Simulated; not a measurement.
# BaHg (Pm-3m): notebook

One crystal, BaHg, is run at these levels: r2SCAN; tasks: relaxation of cell and atoms.

Program: an electronic-structure code. These are calculated values, not measurements. Logs are shortened: lines on timing, memory, paths and dates and some standing lists are left out, and cuts for length are marked.

## (1) The crystal as given

The structure is cubic, space group Pm-3m (No. 221). The conventional cell has a = 4.179 Å, b = 4.179 Å, c = 4.179 Å, α = 90.00°, β = 90.00°, γ = 90.00°. Hg (site symmetry m-3m) is surrounded by 8 Ba at 3.62 Å. Ba (site symmetry m-3m) has 8 Hg at 3.62 Å as nearest neighbours.

The cell comes from a database or a generator and needn't be the stable form of this composition.

## (2) Relaxation of cell and atoms, r2SCAN

input.yaml reads:

```yaml
crystal:
  lattice:
    - [4.17876004, 0.0, 0.0]
    - [0.0, 4.17876004, 0.0]
    - [0.0, 0.0, 4.17876004]
  atoms:
    - { symbol: Hg, position: [0.5, 0.5, 0.5] }
    - { symbol: Ba, position: [0.0, 0.0, 0.0] }
hamiltonian:
  xc: r2scan
  pseudopotentials: { kind: paw }
kpoints:
  mp_grid: { grid: [7, 7, 7] }
scf:
  occupations: { method: fermi_dirac, width: 0.05 }
output:
  forces: true
  stress: true
  eigenvalues: true
relax:
  f_tol: 0.01
  max_steps: 40
  cell: { stress_tol: 0.05 }
```

Potentials or basis: built-in PAW.

Run with:

```sh
$ dft run input.yaml --threads 2 --pin off --max-ram 5632MiB --backend cpu --events-out ev --progress --plain --runs-dir out
```

Standard output:

```text
Warning: RAYON_NUM_THREADS=2 ignored (pool sized by the plan → 2); use --threads N
Engine: dft, x86_64-unknown-linux-gnu
Pseudopotentials: kind: paw
Pseudopotential: Hg, paw, valence charge 20, recommended cutoff 500 eV (meta_gga), Hg.paw
Pseudopotential: Ba, paw, valence charge 10, recommended cutoff 500 eV (meta_gga), Ba.paw
Functional definition: r2SCAN
  parameter k0 = 0.174
  parameter k1 = 0.065
  parameter a1 = 4.9479
  exchange = r2scan_x(k0 = k0, k1 = k1, a1 = a1)
  correlation = r2scan_c
Crystal: 2 atoms, lattice volume = 72.970 Å³
Basis set: ecut = 500 eV, 1863 PW (Γ), exchange–correlation on 128×128×128 points (64 copies of the dense FFT grid, shifted against one another)
Bands: 19, of which v1, the nominal top of the filled ones, is band 15 counted from 1 (14 counted from 0)
Symmetry: 48 space group operations
Space group: Pm-3m (ITA 221), of the structure as read, at distance tolerance 4.2e-5 Å
k-points: 20 of 343
Non-local potential: Hg, projectors of the file, l = 0: 3, l = 1: 2, l = 2: 2, l = 3: 1
Non-local potential: Ba, projectors of the file, l = 0: 3, l = 1: 2, l = 2: 2, l = 3: 2
PAW form: soft (Blöchl's): semilocal exchange-correlation on the pseudo side does not see the compensation charge
PAW frozen core: Hg, regenerated for the run's functional (the file was generated under x = pbe(κ = 0.804, μ = 0.2195149727645171), c = pbe(β = 0.06672455060314922))
PAW frozen core: Ba, regenerated for the run's functional (the file was generated under x = pbe(κ = 0.804, μ = 0.2195149727645171), c = pbe(β = 0.06672455060314922))
PAW one-centre angular grid: Hg, 590 points (default); XC on 160 Gauss nodes
PAW one-centre angular grid: Ba, 302 points (default); XC on 160 Gauss nodes
Initial density: superposition of atomic densities (neutral atoms: chi_scale 0, normalization atom), corrected by the library's trained network
Initial wavefunctions: pseudopotential atomic-orbital guess
Functional: x = r2scan, c = r2scan; τ floored in thin density (d = 2e-4 eV/Å³)
SCF iter   1: F=—  HF=-19793.419659 eV  |F-HF|=—  |Δ(HF+E_count)|=         —  Δρ=6.34e-3  dr2=6.16e-2  dr2_τ=3.47e-3  ethr=1.77e-3  ⟨swp⟩=7.5  Hψ=2181  notcnv=0
preconditioner: auto → Kerker (q_TF=auto, 2.353 Å⁻¹)  [metal: Δε(μ)=0.129 eV  Ē_g=10.987 eV  σ=0.050 eV  W_gap=0.47  n_scr=18 (ndim 8)  ℏωp=19.4 eV  f_vac=0.000  D(μ)=1.86/eV (n_scr^D=18)]
SCF iter   2: F=—  HF=-19793.469888 eV  |F-HF|=—  |Δ(HF+E_count)|=   5.02e-2  Δρ=3.33e-3  dr2=2.30e-2  dr2_τ=6.41e-4  ethr=2.05e-4  ⟨swp⟩=3.6  Hψ=936  notcnv=0
SCF iter   3: F=—  HF=-19793.464148 eV  |F-HF|=—  |Δ(HF+E_count)|=   5.74e-3  Δρ=1.20e-3  dr2=3.28e-3  dr2_τ=7.75e-5  ethr=7.66e-5  ⟨swp⟩=3.2  Hψ=661  notcnv=0
SCF iter   4: F=—  HF=-19793.463633 eV  |F-HF|=—  |Δ(HF+E_count)|=   5.15e-4  Δρ=4.09e-4  dr2=1.93e-4  dr2_τ=3.08e-6  ethr=1.09e-5  ⟨swp⟩=2.1  Hψ=631  notcnv=0
SCF iter   5: F=—  HF=-19793.463695 eV  |F-HF|=—  |Δ(HF+E_count)|=   6.23e-5  Δρ=1.33e-4  dr2=1.22e-5  dr2_τ=1.02e-6  ethr=6.42e-7  ⟨swp⟩=2.0  Hψ=583  notcnv=0
SCF iter   6: F=—  HF=-19793.463705 eV  |F-HF|=—  |Δ(HF+E_count)|=   9.67e-6  Δρ=3.21e-5  dr2=9.88e-7  dr2_τ=1.79e-7  ethr=4.06e-8  ⟨swp⟩=2.1  Hψ=689  notcnv=0
SCF iter   7: F=—  HF=-19793.463706 eV  |F-HF|=—  |Δ(HF+E_count)|=   8.09e-7  Δρ=1.26e-5  dr2=1.53e-7  dr2_τ=5.19e-9  ethr=3.29e-9  ⟨swp⟩=2.0  Hψ=523  notcnv=0
SCF iter   8: F=-19793.463706 eV  HF=-19793.463706 eV  |F-HF|=4.05e-9  |Δ(HF+E_count)|=   2.46e-7  Δρ=3.17e-6  dr2=8.15e-9  dr2_τ=8.94e-10  ethr=3.33e-10  ⟨swp⟩=6.7  Hψ=2175  notcnv=0
SCF 1 converged in 8 iterations: F = -19793.463706 eV  dr2 = 8.15e-9
relax step   1: F+E_penalty+E_count = -19793.46370616 eV  Δ(F+E_penalty+E_count) = +0.000e0 eV  max|allowed force component| = 1.780e-28 eV/Å  Δτ_max = 0.0000 Å  P = -0.229 GPa  Ω = 72.970 Å³  (8 SCF iters, dr2 threshold 1.00e-7 eV, accepted)
Crystal: 2 atoms, lattice volume = 72.539 Å³
Basis set: ecut = 500 eV, 1839 PW (Γ), exchange–correlation on 128×128×128 points (64 copies of the dense FFT grid, shifted against one another)
Initial density: handed on by an earlier stage of this run
Initial wavefunctions: those handed on with the density
iter 1 solved again at ethr=4.43e-7 eV; its pass at ethr=3.10e-3 eV (dr2=1.33e-4 eV) is discarded
SCF iter   1: F=—  HF=-19793.462498 eV  |F-HF|=—  |Δ(HF+E_count)|=         —  Δρ=4.15e-4  dr2=2.33e-4  dr2_τ=1.04e-3  ethr=4.43e-7  ⟨swp⟩=2.8  Hψ=2496  notcnv=0
eigensolver tolerance schedule calibrated: the retry pair's looser diagonalisation under-reported the residual by θ = 0.43 (0.11/decade); ethr = c·dr2/N_el runs at the constant in force after the calibration composes with the one it found (an armed cap, an earlier calibration), c = 8.0e-2
preconditioner: auto → Kerker (q_TF=auto, 2.355 Å⁻¹)  [metal: Δε(μ)=0.110 eV  Ē_g=10.852 eV  σ=0.050 eV  W_gap=0.42  n_scr=18 (ndim 8)  ℏωp=19.5 eV  f_vac=0.000  D(μ)=1.94/eV (n_scr^D=18)]
SCF iter   2: F=—  HF=-19793.464196 eV  |F-HF|=—  |Δ(HF+E_count)|=   1.70e-3  Δρ=1.74e-4  dr2=6.04e-5  dr2_τ=2.34e-6  ethr=4.43e-7  ⟨swp⟩=2.0  Hψ=660  notcnv=0
SCF iter   3: F=—  HF=-19793.464186 eV  |F-HF|=—  |Δ(HF+E_count)|=   1.00e-5  Δρ=9.49e-5  dr2=1.84e-5  dr2_τ=3.82e-7  ethr=1.61e-7  ⟨swp⟩=1.9  Hψ=409  notcnv=0
SCF iter   4: F=—  HF=-19793.464181 eV  |F-HF|=—  |Δ(HF+E_count)|=   4.23e-6  Δρ=3.00e-5  dr2=7.39e-7  dr2_τ=3.91e-8  ethr=4.93e-8  ⟨swp⟩=2.0  Hψ=544  notcnv=0
SCF iter   5: F=-19793.464181 eV  HF=-19793.464181 eV  |F-HF|=9.48e-9  |Δ(HF+E_count)|=   7.88e-8  Δρ=6.69e-6  dr2=7.70e-8  dr2_τ=5.78e-9  ethr=3.49e-10  ⟨swp⟩=6.8  Hψ=2157  notcnv=0
SCF 2 converged in 5 iterations: F = -19793.464181 eV  dr2 = 7.70e-8
relax step   2: F+E_penalty+E_count = -19793.46418149 eV  Δ(F+E_penalty+E_count) = -4.753e-4 eV  max|allowed force component| = 4.865e-30 eV/Å  Δτ_max = 0.0000 Å  P = -0.072 GPa  Ω = 72.539 Å³  energy of the carried Pulay correction = +6.966e-5 eV  (5 SCF iters, dr2 threshold 1.31e-7 eV, accepted)
Crystal: 2 atoms, lattice volume = 72.342 Å³
iter 1 solved again at ethr=1.00e-7 eV; its pass at ethr=3.10e-3 eV (dr2=3.01e-5 eV) is discarded
SCF iter   1: F=—  HF=-19793.463889 eV  |F-HF|=—  |Δ(HF+E_count)|=         —  Δρ=1.95e-4  dr2=5.19e-5  dr2_τ=2.18e-4  ethr=1.00e-7  ⟨swp⟩=2.7  Hψ=2483  notcnv=0
preconditioner: auto → Kerker (q_TF=auto, 2.356 Å⁻¹)  [metal: Δε(μ)=0.108 eV  Ē_g=10.861 eV  σ=0.050 eV  W_gap=0.42  n_scr=18 (ndim 8)  ℏωp=19.5 eV  f_vac=0.000  D(μ)=1.95/eV (n_scr^D=18)]
SCF iter   2: F=—  HF=-19793.464254 eV  |F-HF|=—  |Δ(HF+E_count)|=   3.65e-4  Δρ=8.23e-5  dr2=1.40e-5  dr2_τ=5.13e-7  ethr=1.00e-7  ⟨swp⟩=2.0  Hψ=660  notcnv=0
SCF iter   3: F=—  HF=-19793.464250 eV  |F-HF|=—  |Δ(HF+E_count)|=   3.15e-6  Δρ=4.54e-5  dr2=4.38e-6  dr2_τ=8.59e-8  ethr=4.67e-8  ⟨swp⟩=1.6  Hψ=397  notcnv=0
SCF iter   4: F=—  HF=-19793.464258 eV  |F-HF|=—  |Δ(HF+E_count)|=   7.27e-6  Δρ=1.46e-5  dr2=1.77e-7  dr2_τ=9.60e-9  ethr=1.46e-8  ⟨swp⟩=2.0  Hψ=527  notcnv=0
SCF iter   5: F=—  HF=-19793.464258 eV  |F-HF|=—  |Δ(HF+E_count)|=   2.04e-8  Δρ=3.36e-6  dr2=1.89e-8  dr2_τ=1.37e-9  ethr=5.89e-10  ⟨swp⟩=2.1  Hψ=663  notcnv=0
SCF iter   6: F=-19793.464258 eV  HF=-19793.464258 eV  |F-HF|=7.49e-10  |Δ(HF+E_count)|=   2.96e-9  Δρ=1.42e-6  dr2=1.68e-9  dr2_τ=2.32e-10  ethr=4.34e-11  ⟨swp⟩=5.2  Hψ=1695  notcnv=0
SCF 3 converged in 6 iterations: F = -19793.464258 eV  dr2 = 1.68e-9
relax step   3: F+E_penalty+E_count = -19793.46425770 eV  Δ(F+E_penalty+E_count) = -7.621e-5 eV  max|allowed force component| = 6.311e-30 eV/Å  Δτ_max = 0.0000 Å  P = +0.001 GPa  Ω = 72.342 Å³  energy of the carried Pulay correction = +1.017e-4 eV  (6 SCF iters, dr2 threshold 1.30e-8 eV, accepted)
Initial wavefunctions: pseudopotential atomic-orbital guess (no wavefunctions were taken with the density)
iter 1 solved again at ethr=1.03e-7 eV; its pass at ethr=3.10e-3 eV (dr2=3.09e-5 eV) is discarded
SCF iter   1: F=—  HF=-19793.464155 eV  |F-HF|=—  |Δ(HF+E_count)|=         —  Δρ=1.42e-5  dr2=2.35e-8  dr2_τ=1.81e-7  ethr=1.03e-7  ⟨swp⟩=3.5  Hψ=3376  notcnv=0
preconditioner: auto → Kerker (q_TF=auto, 2.356 Å⁻¹)  [metal: Δε(μ)=0.109 eV  Ē_g=10.864 eV  σ=0.050 eV  W_gap=0.42  n_scr=18 (ndim 8)  ℏωp=19.5 eV  f_vac=0.000  D(μ)=1.95/eV (n_scr^D=18)]
SCF iter   2: F=—  HF=-19793.464160 eV  |F-HF|=—  |Δ(HF+E_count)|=   5.60e-6  Δρ=7.29e-6  dr2=5.91e-9  dr2_τ=3.62e-9  ethr=7.83e-11  ⟨swp⟩=2.7  Hψ=803  notcnv=0
SCF iter   3: F=—  HF=-19793.464160 eV  |F-HF|=—  |Δ(HF+E_count)|=   8.27e-9  Δρ=9.99e-7  dr2=4.90e-10  dr2_τ=2.15e-10  ethr=1.97e-11  ⟨swp⟩=2.0  Hψ=520  notcnv=0
SCF iter   4: F=—  HF=-19793.464160 eV  |F-HF|=—  |Δ(HF+E_count)|=  1.67e-10  Δρ=3.01e-7  dr2=1.29e-10  dr2_τ=9.17e-12  ethr=1.63e-12  ⟨swp⟩=2.2  Hψ=644  notcnv=0
SCF iter   5: F=—  HF=-19793.464160 eV  |F-HF|=—  |Δ(HF+E_count)|=    0.00e0  Δρ=3.14e-7  dr2=5.59e-11  dr2_τ=2.00e-11  ethr=1.00e-12  ⟨swp⟩=2.0  Hψ=528  notcnv=0
SCF iter   6: F=-19793.464160 eV  HF=-19793.464160 eV  |F-HF|=7.28e-12  |Δ(HF+E_count)|=  2.91e-11  Δρ=1.35e-7  dr2=1.16e-11  dr2_τ=8.13e-13  ethr=1.00e-12  ⟨swp⟩=5.0  Hψ=1993  notcnv=0
SCF 4 converged in 6 iterations: F = -19793.464160 eV  dr2 = 1.16e-11
relax step   4: F+E_penalty+E_count = -19793.46416019 eV  Δ(F+E_penalty+E_count) = +9.750e-5 eV  max|allowed force component| = 2.202e-30 eV/Å  Δτ_max = 0.0000 Å  P = -0.000 GPa  Ω = 72.342 Å³  stress off target by 2.51e-4 GPa  SCF on the basis re-selected at this cell (its energy is not comparable with the rows above)  (6 SCF iters)
basis re-selected at this cell: Δ(F+E_penalty+E_count) = +9.750e-5 eV, ΔP = -0.001 GPa vs the last step (what re-selecting the basis moved, of the pressure what is left beyond the Pulay correction that the steps carried, after the strain that the cell walked since its last selection, with what the two solves' SCF thresholds leave and, on support functions, any second-order correction that the steps lacked; it is no measure of the basis error at this ecutwfc). This SCF's stress stands 2.51e-4 GPa from its target on what of the cell is left free (relax.cell.stress_tol is 5.00e-2 GPa) and its largest allowed force component is 2.20e-30 eV/Å (relax.f_tol is 1.00e-2 eV/Å): within both
SCF converged after 6 iterations
Free energy (F): -19793.464160 eV
Harris-Foulkes:  -19793.464160 eV  (|F-HF|=7.28e-12)
Internal energy: -19793.448480 eV  (E = F + TS)
E sigma→0 (E₀):  -19793.456320 eV
Entropy (-TS):   -0.015680 eV (-7.840 meV/atom)
Fermi energy:    10.288835 eV
--- Per-component energies (eV) ---
  E_band       = -549.906275
  E_kinetic    = 772.753575
  E_local      = -3656.609554  (includes V_loc(G=0)·N_el)
  E_nonlocal   = 127.959884
  E_hartree    = 1556.178277
  E_xc         = -365.528474
  E_vxc        = -438.486474  (∫ρ·V_xc dr)
  E_paw        = -15222.535093  (= ΣΔE_a)
  E_vpaw       = -495.806874  (= ΣTr[D̂ρ^β])
  E_aug_tail   = 0.000376  (compensation charges beyond the density's cutoff)
  E_vtau       = 27.925984  (kinetic-family band-sum trace: ∫τ·v_τ [+ j·A + Jᵃ·Aᵃ] dr)
  E_ewald      = -3005.588959
  E_core_change = -0.078512  (= ΣΔE_core)
  E_smearing   = -0.015680  (= −TS)
  E_closure    = -0.000000  (closes the sum)
  Σ components = -19793.464160   (vs F -19793.464160, Δ=0.00e0)
--- Forces (eV/Å), atoms counted from 1 ---
  atom   1  Hg     0.00000000     0.00000000     0.00000000
  atom   2  Ba     0.00000000    -0.00000000     0.00000000
  max |Σ_I F_I| component: 4.34e-30 eV/Å
--- Stress (GPa, compression-positive) ---
       -0.000251      -0.000000      -0.000000
       -0.000000      -0.000251      -0.000000
       -0.000000      -0.000000      -0.000251
  P = ⅓ Tr σ = -0.0003 GPa (-0.003 kbar)
--- Band table (eV; the first three rows and the last of 20) ---
  k-point 0: bands = ["-107.4145", "-55.2114", "-55.2114", "-55.2114", "-19.1849", "-3.8098", "-3.8098", "-3.8098", "2.6260", "2.6260", "2.8633", "2.8633", "2.8633", "3.8379", "11.3230", "11.3230", "14.0962", "14.0962", "14.0962"]
  k-point 1: bands = ["-107.4145", "-55.2115", "-55.2114", "-55.2114", "-19.1781", "-3.9227", "-3.8035", "-3.8035", "2.6348", "2.6805", "2.8625", "2.8625", "2.8668", "4.0887", "11.1472", "11.3522", "13.4045", "13.4045", "13.4888"]
  k-point 2: bands = ["-107.4145", "-55.2116", "-55.2114", "-55.2114", "-19.1628", "-4.1614", "-3.7892", "-3.7892", "2.6548", "2.8006", "2.8612", "2.8612", "2.8744", "4.7543", "9.9379", "11.4231", "12.5525", "12.5525", "14.0228"]
  k-point 19: bands = ["-107.4144", "-55.2117", "-55.2117", "-55.2117", "-19.0873", "-4.1676", "-4.1676", "-4.1673", "2.8082", "2.8391", "2.8391", "3.0429", "3.0429", "6.6157", "9.2044", "9.2044", "9.8213", "15.3599", "15.3599"]
--- Relaxed structure (3 steps of the walk, 3 accepted, 1 SCFs on fresh bases) ---
  F+E_penalty+E_count = -19793.46416019 eV   max|allowed force component| = 2.202e-30 eV/Å   (the final SCF, on the basis selected at the relaxed cell)
  cell:  # Å, volume = 72.3423 Å³
    - [4.166750130608304, -2.343214765671137e-33, 0.0]
    - [-2.311115933264683e-33, 4.166750130608304, 1.6049416203226965e-35]
    - [0.0, 1.6049416203226965e-35, 4.166750130608304]
  atoms:
    - { symbol: Hg, position: [0.5, 0.5, 0.5] }
    - { symbol: Ba, position: [-1.5842939343800747e-35, 2.8805344256355963e-36, 9.601781417690815e-37] }
```

Run time: 8.1 s. Hardware: 2 threads of Intel Xeon Platinum 8259CL at 2.50GHz (Skylake/Cascade Lake), shared host; peak memory 0.56 GiB.

Results:

```yaml
Free_energy: -19793.4642 eV
Relaxed_volume: 36.17 Å³/atom
Relaxed_cell: a = 4.167 Å, b = 4.167 Å, c = 4.167 Å, α = 90.00°, β = 90.00°, γ = 90.00°
Space_group_after_relaxing_to_0.05_Å: Pm-3m (No. 221)
Energy_gained_by_relaxing: 0.2 meV/atom
Ionic_steps: 4
Pressure_after_relaxing: 0.0 GPa
Band_gap_on_the_k_mesh: none (metal or under the smearing width)
```

The path:
| step | energy change (eV) | largest force (eV/Å) | volume (Å³) |
| --- | --- | --- | --- |
| 1 | 0.0000 | 0.0000 | 72.97 |
| 2 | -0.0005 | 0.0000 | 72.54 |
| 3 | -0.0006 | 0.0000 | 72.34 |
| 4 | -0.0005 | 0.0000 | 72.34 |

Final structure:
```yaml
crystal:
  lattice:
    - [4.16675, 0.00000, 0.00000]
    - [0.00000, 4.16675, 0.00000]
    - [0.00000, 0.00000, 4.16675]
  atoms:
    - { symbol: Hg, position: [0.50000, 0.50000, 0.50000] }
    - { symbol: Ba, position: [0.00000, 0.00000, 0.00000] }
```

Levels at points of the mesh, in eV from the Fermi level:
```
           k point  band 12  band 13  band 14  band 15  band 16  band 17  band 18  band 19
(0.00, 0.00, 0.00)    -7.43    -7.43    -6.45     1.03     1.03     3.81     3.81     3.81
```

Caveat: the plane-wave basis is chosen anew once the cell has moved, so the energies of steps on either side of that aren't comparable; the PAW data sets come from PBE, with cores solved anew for the run's functional, which leaves a small shift of forces and pressure. Spin-orbit coupling is left out, which matters for the levels of Ba, Hg.

## (3) Relaxation of cell and atoms, r2SCAN, target pressure 2 GPa, at which the enthalpy is minimised

input.yaml, as its differences from that of step 2:

```diff
@@ -19,2 +19,6 @@
   eigenvalues: true
+  write_density: true
+  write_potential: true
+  elf: true
+  volumetric_format: npy
 relax:
@@ -22,2 +26,2 @@
   max_steps: 40
-  cell: { stress_tol: 0.05 }
+  cell: { stress_tol: 0.05, p_target: 2.0 }
```

Potentials or basis: built-in PAW.

Run with:

```sh
$ dft run input.yaml --threads 2 --pin off --max-ram 5632MiB --backend cpu --events-out ev --progress --plain --runs-dir out
```

Run time: 10 s. Hardware: 2 threads of Intel Xeon Platinum 8259CL at 2.50GHz (Skylake/Cascade Lake), shared host; peak memory 0.58 GiB.

The run converged. Its results:

```
Free energy                                            : -19793.4379 eV
Relaxed volume                                         : 33.93 Å³/atom
Relaxed cell                                           : a = 4.079 Å, b = 4.079 Å, c = 4.079 Å, α = 90.00°, β = 90.00°, γ = 90.00°
Space group after relaxing (to 0.05 Å)                 : Pm-3m (No. 221)
Energy change on relaxing (the enthalpy is what falls) : +12.9 meV/atom
Ionic steps                                            : 5
Pressure after relaxing                                : 2.0 GPa
Band gap on the k mesh                                 : none (metal or under the smearing width)
```

The path:
```tsv
step	energy change (eV)	largest force (eV/Å)	volume (Å³)
1	0.0000	0.0000	72.97
2	0.0145	0.0000	68.85
3	0.0266	0.0000	67.74
4	0.0250	0.0000	67.87
5	0.0258	0.0000	67.87
```

Final structure:
```xyz
2
Lattice="4.0790 0.0000 0.0000 0.0000 4.0790 0.0000 0.0000 0.0000 4.0790" Properties=species:S:1:pos:R:3 pbc="T T T"
Hg    2.0395    2.0395    2.0395
Ba    0.0000    0.0000    0.0000
```

Levels at points of the mesh, in eV from the Fermi level:
| k point | band 13 | band 14 | band 15 | band 16 | band 17 | band 18 |
| --- | --- | --- | --- | --- | --- | --- |
| (0.00, 0.00, 0.00) | -7.53 | -6.65 | 1.03 | 1.03 | 3.99 | 3.99 |

Caveat: the plane-wave basis is chosen anew once the cell has moved, so the energies of steps on either side of that aren't comparable; the PAW data sets come from PBE, with cores solved anew for the run's functional, which leaves a small shift of forces and pressure. Spin-orbit coupling is left out, which matters for the levels of Ba, Hg.
